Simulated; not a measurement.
Runs of the program on LaBi. Symmetry: Fm-3m, No. 225, cubic system. Conventional cell: a = 6.565 Å, b = 6.565 Å, c = 6.565 Å, α = 90.00°, β = 90.00°, γ = 90.00°. Bi (site symmetry m-3m) has 6 La at 3.28 Å as nearest neighbours. Around La (site symmetry m-3m) lie 6 Bi at 3.28 Å.

```tsv
task	spin	cell	target pressure (GPa)	points for each segment of the path	gap on the mesh (eV)	pressure (GPa)
relaxation of cell and atoms	off	relaxed to 2 GPa	2	-	none	2.0
relaxation of cell and atoms	off	relaxed	0	-	none	0.0
relaxation of cell and atoms	off	relaxed to 30 GPa	30	-	none	30.0
relaxation of cell and atoms	off	relaxed to 5 GPa	5	-	none	5.0
relaxation of cell and atoms	off	relaxed to 10 GPa	10	-	none	10.0
band structure	off	as given	-	14	none	(a)
relaxation of cell and atoms	off	relaxed to 20 GPa	20	-	none	20.0
band structure	SOC, no magnetisation	as given	-	14	none	-0.6
```

Alike in all rows: level PBEsol; potentials or basis built-in PAW; k mesh 7 × 7 × 7; cutoff (eV) 420; smearing fermi-dirac 0.05 eV.

Question: Fill in the values left out.

Answer: (a) -0.2.

Caveats: the PAW data sets come from PBE, with cores solved anew for the run's functional, which leaves a small shift of forces and pressure; spin-orbit coupling is left out, which moves the levels of the heavy elements (some runs); the plane-wave basis is chosen anew once the cell has moved, so the energies of steps on either side of that aren't comparable (some runs).

A k mesh can miss the band edges, and rows without SOC leave out spin-orbit coupling on Bi, La.

A gap of «none» marks a metal or a gap under the smearing width.

Wall times with 2 atoms in the input: PBEsol band structure, 4.6 s; PBEsol cell relaxation (6 runs), 4.3 to 6 s each; PBEsol band structure with spin-orbit coupling, 29 s. They ran on 2 threads of Arm Neoverse V2. Launch command: `dft run input.yaml --threads 2 --pin off --max-ram 5632MiB --backend cpu --events-out ev --progress --plain --runs-dir out`. Each time covers all that its run computed. The hosts were shared with other jobs. The program was a development build.
